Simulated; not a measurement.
## BeCo: elastic constants from stress and strain

```yaml
crystal:
  lattice:
    - [2.60600, 0.00000, 0.00000]
    - [0.00000, 2.60600, 0.00000]
    - [0.00000, 0.00000, 2.60600]
  atoms:
    - { symbol: Be, position: [0.00000, 0.00000, 0.00000] }
    - { symbol: Co, position: [0.50000, 0.50000, 0.50000] }
```

Atom numbers follow the list: Be1, Co2.

The cell comes from COD entry 9008806, which wasn't checked; take it as a given geometry.

The magnetic state is the one reached from the start moments; no search over orders was made, so it needn't be the ground state.

Computed with an electronic-structure code, DFT, PBE, all-electron LAPW, scalar-relativistic.

Numerical set-up: a Γ-centred 14×14×14 k mesh, Fermi–Dirac smearing of 0.05 eV, basis error target 0.5 meV/atom, spin-polarised from start moments Co2 2 μB.

The unstrained cell is at -3.00 GPa. Large strains and very small stresses are left out. Each strain is applied once, with fractional coordinates held (clamped ions), and σ below is the change of stress, positive in tension. One finite strain gives stress–strain coefficients at this pressure with an error of the order of the strain times third-order constants, a few per cent for each per cent of strain. In a metal the k mesh adds noise of tens of per cent to soft shears.

(1) With x and y strained by -1.5 %, z held, the run gives σxx = -6.94 GPa, σzz = -4.20 GPa and εxx = εyy = -0.0150. Which stiffness follows?

(2) With z strained by -1 % at fixed volume, the run gives σzz − σxx = -2.54 GPa and εzz − εxx = -0.0150. Which stiffness follows?

(3) What do those two numbers (x and y strained by -1.5 %, z held) give for C11, and is the cell stable to tetragonal shear?

(4) Scaling the volume by 0.9750 and 1.0250 gives 1.96 GPa and -7.36 GPa. Combine this with the best C11 − C12 to estimate C11 and C12.

Results:

(1) C12 = σzz/(2εxx) = 140 GPa and C11 + C12 = σxx/εxx = 463 GPa.

(2) C11 − C12 = (σzz − σxx)/(εzz − εxx) = 169 GPa.

(3) C11 = 463 − 140 = 323 GPa and C11 − C12 = 183 GPa: positive, so stable to it.

(4) B = −ΔP/Δln V = 186.4 GPa = (C11 + 2 C12)/3; with C11 − C12 = 169.2 GPa, C11 = B + (2/3)(C11 − C12) = 299 GPa and C12 = B − (C11 − C12)/3 = 130 GPa.

Run times: 5 timed runs behind this (inputs of 2 atoms) needed 32 to 88 s of wall time each (median 37 s), on one thread (processor not recorded). The program was a development build.
